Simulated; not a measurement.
AgI (Iodargyrite):

```
CELL_PARAMETERS angstrom
4.59000 0.00000 0.00000
-2.29500 3.97506 0.00000
0.00000 0.00000 7.52000
ATOMIC_POSITIONS crystal
I 0.33333 0.66667 0.50000
I 0.66667 0.33333 0.00000
Ag 0.33333 0.66667 0.13000
Ag 0.66667 0.33333 0.63000
```

Base run:

* Program: an electronic-structure code
* Functional: PBEsol
* Potentials or basis: all-electron LAPW, scalar-relativistic
* Cutoff: 236 eV (chosen from the basis error)
* Basis error allowed: 0.002 eV/atom
* k mesh: 7 × 7 × 4
* Occupations: fermi-dirac, width 0.05 eV
* Spin: no spin polarisation

Its results: band gap on the k mesh 1.24 eV, direct; pressure -0.7 GPa; largest force 0.079 eV/Å.

Q: After a change of settings the same cell gave: band gap on the k mesh 2.30 eV, direct; pressure 1.1 GPa; largest force 0.099 eV/Å. Which change was it?
A. potentials or basis from all-electron LAPW, scalar-relativistic to all-electron LAPW, non-relativistic
B. hubbard terms from none to Ag d U = 6 eV
C. potentials or basis from all-electron LAPW, scalar-relativistic to all-electron LAPW, inner shells corrected to Dirac's equation
D. potentials or basis from all-electron LAPW, scalar-relativistic to all-electron PAW datasets made for the crystal

A: A.

Caveats: spin-orbit coupling is left out, which moves the levels of the heavy elements; relativity is left out, which matters for the heavier elements (some runs).

The runs don't all hold the same shells in valence.

Time and hardware: 8 timed runs behind this (inputs of 4 atoms) took 50 to 70 s of wall time each (median 66 s), on 2 threads of Intel Xeon at 2.5 GHz (Skylake/Cascade Lake). Launch command: `dft run input.yaml --threads 2 --pin off --max-ram 8192MiB --backend cpu --events-out ev --progress --plain --runs-dir out`. The hosts were shared, and the program was a development build.
